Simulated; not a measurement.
**ZnNi: further runs on the relaxed cell**

One table from this session's results is given with a row withheld; the runs are named, their logs left out.

Method: DFT PBEsol, scalar-relativistic, plane waves, PAW.

2 further runs of the same task are left out: 2 set aside as unsound or not needed.

### Starting point

It takes space group Pm-3m (No. 221, cubic). The conventional cell has a = 2.842 Å, b = 2.842 Å, c = 2.842 Å, α = 90.00°, β = 90.00°, γ = 90.00°. Around Zn (site symmetry m-3m) lie 8 Ni at 2.46 Å. Around Ni (site symmetry m-3m) lie 8 Zn at 2.46 Å.

Coordinates:

```
CELL_PARAMETERS angstrom
2.84164 0.00000 0.00000
0.00000 2.84164 0.00000
0.00000 0.00000 2.84164
ATOMIC_POSITIONS crystal
Zn 0.50000 0.50000 0.50000
Ni 0.00000 0.00000 0.00000
```

This cell was relaxed beforehand with the same method: volume 11.47 Å³/atom, gap on the mesh none (metal).

Set-up of the first run:

input.yaml reads:

```yaml
crystal:
  lattice:
    - [2.8416432762, 0.0, 0.0]
    - [0.0, 2.8416432762, 0.0]
    - [0.0, 0.0, 2.8416432762]
  atoms:
    - { symbol: Zn, position: [0.5, 0.5, 0.5] }
    - { symbol: Ni, position: [0.0, 0.0, 0.0] }
basis:
  ecutwfc: 420
kpoints:
  mp_grid: { grid: [14, 14, 14] }
  band_path:
    path:
      - [[0.0, 0.0, 0.0], [0.0, 0.5, 0.0], [0.5, 0.5, 0.0], [0.0, 0.0, 0.0], [0.5, 0.5, 0.5], [0.0, 0.5, 0.0]]
      - [[0.5, 0.5, 0.5], [0.5, 0.5, 0.0]]
    npoints: 14
hamiltonian:
  xc: pbesol
scf:
  occupations: { method: gaussian, width: 0.1 }
  n_extra_bands: 6
output:
  forces: true
  stress: true
  eigenvalues: true
  populations: true
  dos: { projected: true, de: 0.02, nscf_kmesh: { grid: [21, 21, 21] } }
  bader: true
```

Run with:

```console
dft run input.yaml --threads 1 --pin off --max-ram 2560MiB --backend cpu --events-out ev --progress --plain --runs-dir out
```

Among the steps run: Static run: bands, density of states and charges; Point at V/V0 = 0.97; The cell scaled to 1.03 of its volume; The cell scaled to 0.94 of its volume; Point at V/V0 = 1.06.

One table of the session follows, with a row left open; its other results are not shown here.

It belongs to the step «Energy against volume». 

```
volume (Å³/atom)  energy above the lowest point (meV/atom)  pressure (GPa)
          10.785                                      24.9           12.37
          11.129                                       5.8            5.65
          11.473                                       0.0            0.01
          11.817                                         ?               ?
          12.161                                      19.8           -8.69
```

Q: Estimate the row for volume (Å³/atom) = 11.817 from the others.

Worked estimate for «energy above the lowest point (meV/atom)». A straight line through the neighbours (11.473, 0.0) and (12.161, 19.8) gives 0.0 + (19.8 − 0.0) × (11.817 − 11.473) / (12.161 − 11.473) = 9.9; a parabola fitted to 3 rows on both sides gives 4.7.

The run gave: energy above the lowest point (meV/atom): 5.3; pressure (GPa): -4.72. In «energy above the lowest point (meV/atom)» the line misses by +4.6 and the parabola by -0.6.

Caveats from the session: The projections leave out shells that the potentials don't hold, such as empty d states. The final runs have no spin polarisation, so a magnetic state may lie lower.

Wall times with 2 atoms in the input, where recorded: PBEsol single point (5 runs), 3 to 26 s each on one thread of Arm Neoverse V1; PBEsol cell relaxation, 6.1 s on one thread of Arm Neoverse V2. Each time covers all that its run computed. The hosts were shared with other jobs. The program was a development build.
